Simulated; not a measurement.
**Where the states of GdRh lie**

```cif
data_structure
_symmetry_space_group_name_H-M 'Pm-3m'
_symmetry_Int_Tables_number 221
_cell_length_a 3.4350
_cell_length_b 3.4350
_cell_length_c 3.4350
_cell_angle_alpha 90.000
_cell_angle_beta 90.000
_cell_angle_gamma 90.000
_cell_volume 40.53
loop_
_atom_site_label
_atom_site_type_symbol
_atom_site_symmetry_multiplicity
_atom_site_Wyckoff_symbol
_atom_site_fract_x
_atom_site_fract_y
_atom_site_fract_z
_atom_site_occupancy
Gd1 Gd 1 a 0.00000 0.00000 0.00000 1
Rh1 Rh 1 b 0.50000 0.50000 0.50000 1
```

The runs use the primitive cell with vectors (3.435, 0.000, 0.000), (0.000, 3.435, 0.000), (0.000, 0.000, 3.435) Å, to which the k mesh refers.

The cell is COD entry 1523669, as deposited and not checked against the literature; nothing was relaxed.

Semilocal functionals without a Hubbard term describe localised f shells poorly; where the shell is localised, the real material differs.

The magnetic state is the one reached from the start moments; no search over orders was made, so it needn't be the ground state.

Spin–orbit coupling is left out, though it moves levels of the heavy atoms by tenths of an eV or more.

Level of theory: DFT, PBE, all-electron LAPW, scalar-relativistic.

Numerical set-up: a Γ-centred 10×10×10 k mesh, Fermi–Dirac smearing of 0.05 eV, basis error target 1 meV/atom, spin-polarised from start moments Gd1 7 μB, ending with a cell moment of 7.00 μB.

States per eV and cell, averaged over 0.6 eV, from -5.8 to 6.0 eV, with energies (bin centres) from the Fermi level; empty bins are left out. The partial columns, the largest 5 alone, are projections on Löwdin-orthogonalised atomic shells (those that the program's projection atoms carry: the occupied ones and, for some elements, an empty d or f shell; other empty shells have no column), summed over atoms of an element and both spins. Weights on diffuse s and p shells depend on that basis and aren't pure angular character.

```json
{"E (eV)": "-5.6", "spin-up": "0.03", "spin-down": "0.00", "Gd 4f": "0.00", "Rh 4d": "0.00", "Gd 5d": "0.00", "Rh 5s": "0.01", "Gd 6s": "0.02"}
{"E (eV)": "-5.0", "spin-up": "0.09", "spin-down": "0.05", "Gd 4f": "0.00", "Rh 4d": "0.00", "Gd 5d": "0.00", "Rh 5s": "0.05", "Gd 6s": "0.06"}
{"E (eV)": "-4.4", "spin-up": "7.41", "spin-down": "0.10", "Gd 4f": "6.88", "Rh 4d": "0.28", "Gd 5d": "0.10", "Rh 5s": "0.10", "Gd 6s": "0.12"}
{"E (eV)": "-3.8", "spin-up": "5.04", "spin-down": "0.53", "Gd 4f": "4.44", "Rh 4d": "0.43", "Gd 5d": "0.29", "Rh 5s": "0.18", "Gd 6s": "0.17"}
{"E (eV)": "-3.2", "spin-up": "1.87", "spin-down": "2.14", "Gd 4f": "0.17", "Rh 4d": "2.41", "Gd 5d": "0.86", "Rh 5s": "0.24", "Gd 6s": "0.26"}
{"E (eV)": "-2.6", "spin-up": "2.36", "spin-down": "2.28", "Gd 4f": "0.11", "Rh 4d": "3.49", "Gd 5d": "0.83", "Rh 5s": "0.08", "Gd 6s": "0.08"}
{"E (eV)": "-2.0", "spin-up": "2.16", "spin-down": "2.69", "Gd 4f": "0.10", "Rh 4d": "4.09", "Gd 5d": "0.48", "Rh 5s": "0.08", "Gd 6s": "0.03"}
{"E (eV)": "-1.4", "spin-up": "1.77", "spin-down": "1.23", "Gd 4f": "0.08", "Rh 4d": "2.31", "Gd 5d": "0.30", "Rh 5s": "0.14", "Gd 6s": "0.10"}
{"E (eV)": "-0.8", "spin-up": "0.60", "spin-down": "0.56", "Gd 4f": "0.03", "Rh 4d": "0.57", "Gd 5d": "0.30", "Rh 5s": "0.10", "Gd 6s": "0.10"}
{"E (eV)": "-0.2", "spin-up": "0.44", "spin-down": "0.48", "Gd 4f": "0.05", "Rh 4d": "0.42", "Gd 5d": "0.29", "Rh 5s": "0.10", "Gd 6s": "0.04"}
{"E (eV)": "0.4", "spin-up": "0.59", "spin-down": "0.74", "Gd 4f": "0.30", "Rh 4d": "0.34", "Gd 5d": "0.47", "Rh 5s": "0.08", "Gd 6s": "0.08"}
{"E (eV)": "1.0", "spin-up": "0.94", "spin-down": "10.43", "Gd 4f": "9.64", "Rh 4d": "0.49", "Gd 5d": "0.91", "Rh 5s": "0.06", "Gd 6s": "0.12"}
{"E (eV)": "1.6", "spin-up": "1.16", "spin-down": "1.91", "Gd 4f": "1.18", "Rh 4d": "0.41", "Gd 5d": "1.20", "Rh 5s": "0.06", "Gd 6s": "0.10"}
{"E (eV)": "2.2", "spin-up": "0.99", "spin-down": "1.18", "Gd 4f": "0.14", "Rh 4d": "0.33", "Gd 5d": "1.43", "Rh 5s": "0.07", "Gd 6s": "0.04"}
{"E (eV)": "2.8", "spin-up": "0.92", "spin-down": "0.85", "Gd 4f": "0.04", "Rh 4d": "0.20", "Gd 5d": "1.26", "Rh 5s": "0.07", "Gd 6s": "0.04"}
{"E (eV)": "3.4", "spin-up": "0.65", "spin-down": "0.95", "Gd 4f": "0.04", "Rh 4d": "0.12", "Gd 5d": "1.22", "Rh 5s": "0.06", "Gd 6s": "0.06"}
{"E (eV)": "4.0", "spin-up": "0.47", "spin-down": "0.61", "Gd 4f": "0.02", "Rh 4d": "0.08", "Gd 5d": "0.84", "Rh 5s": "0.03", "Gd 6s": "0.05"}
{"E (eV)": "4.6", "spin-up": "0.52", "spin-down": "0.56", "Gd 4f": "0.01", "Rh 4d": "0.10", "Gd 5d": "0.80", "Rh 5s": "0.03", "Gd 6s": "0.06"}
{"E (eV)": "5.2", "spin-up": "1.29", "spin-down": "0.45", "Gd 4f": "0.01", "Rh 4d": "0.18", "Gd 5d": "1.35", "Rh 5s": "0.04", "Gd 6s": "0.07"}
{"E (eV)": "5.8", "spin-up": "0.43", "spin-down": "0.73", "Gd 4f": "0.01", "Rh 4d": "0.10", "Gd 5d": "0.80", "Rh 5s": "0.06", "Gd 6s": "0.07"}
```

Which of the resolved shells contributes most within 0.3 eV of the Fermi level?

Rh 4d, with 44 % of all states there; Gd 5d follows with 32 %.

Where is the centre of the filled Gd 4f states between -14 eV and the top of the filled states?

-4.04 eV from the Fermi level.

Time and hardware: the run behind this (2 atoms in its input) took 1.9 min of wall time on one thread of Arm Neoverse V1. Command: `dft run input.yaml --threads 1 --pin off --max-ram 3072MiB --backend cpu --events-out ev --progress --plain --runs-dir out`. The host was shared with other jobs. The program was a development build.
